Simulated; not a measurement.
**Energy ranking of YGe2 structures**

All numbers below come from DFT r2SCAN, scalar-relativistic, plane waves, PAW. Settings: cutoff 500 eV, Γ-centred meshes no coarser than 0.19 Å⁻¹ for metals and 0.3 Å⁻¹ for insulators (2π included), Gaussian smearing.

Temperature and zero-point effects are left out. The comparison covers the computed candidates alone. For metals, differences of a few meV/atom aren't resolved. No run is spin-polarised.

```tsv
#	started from	space group	atoms	V (Å³/atom)	ΔE (meV/atom)	gap on mesh (eV)
1	database cell	I4_1/amd (No. 141)	6	21.6	0	0.00
2	cubic Laves (C15) type	Fd-3m (No. 227)	6	20.7	288	0.00
```

The lowest structure: Space group I4_1/amd (No. 141), tetragonal, a = 3.970 Å, c = 16.485 Å. Around Y lie 8 Ge at 3.09 Å, 4 Ge at 3.46 Å and 4 Y at 3.97 Å; around Ge lie 3 Ge at 2.51–2.58 Å. Its energy against the elements is -0.58 eV/atom. Energies over the elements count from the lowest elemental structures computed at the same level, with no empirical corrections.

```cif
data_structure
_symmetry_space_group_name_H-M 'I4_1/amd:1'
_symmetry_Int_Tables_number 141
_cell_length_a 3.9698
_cell_length_b 3.9698
_cell_length_c 16.4853
_cell_angle_alpha 90.000
_cell_angle_beta 90.000
_cell_angle_gamma 90.000
_cell_volume 259.79
loop_
_atom_site_label
_atom_site_type_symbol
_atom_site_symmetry_multiplicity
_atom_site_Wyckoff_symbol
_atom_site_fract_x
_atom_site_fract_y
_atom_site_fract_z
_atom_site_occupancy
Y1 Y 4 b 0.50000 0.50000 0.00000 1
Ge1 Ge 8 e 0.00000 0.50000 0.32834 1
```

The second: Space group Fd-3m (No. 227), cubic, a = 7.923 Å. Y is coordinated by 12 Ge at 3.28 Å and 4 Y at 3.43 Å; Ge has 6 Ge at 2.80 Å and 6 Y at 3.28 Å.

Task: At what pressure would number 2, the only denser structure, take over if both were incompressible?

Result: ΔE/ΔV is 288 meV/atom over 21.65 − 20.72 Å³/atom, about 50 GPa. This crude estimate ignores compression.

Cost: 5 of the runs behind this (inputs of 2 to 6 atoms) took 4.8 s to 4 min of wall time each (median 20 s), on 1 to 4 threads of Arm Neoverse V1 or Intel Xeon 6975P-C (Granite Rapids), where recorded. Launch command of the longest: `dft run input.yaml --threads 4 --pin off --max-ram 10240MiB --backend cpu --events-out ev --progress --plain --runs-dir out`. Some hosts were shared, and the program was a development build.
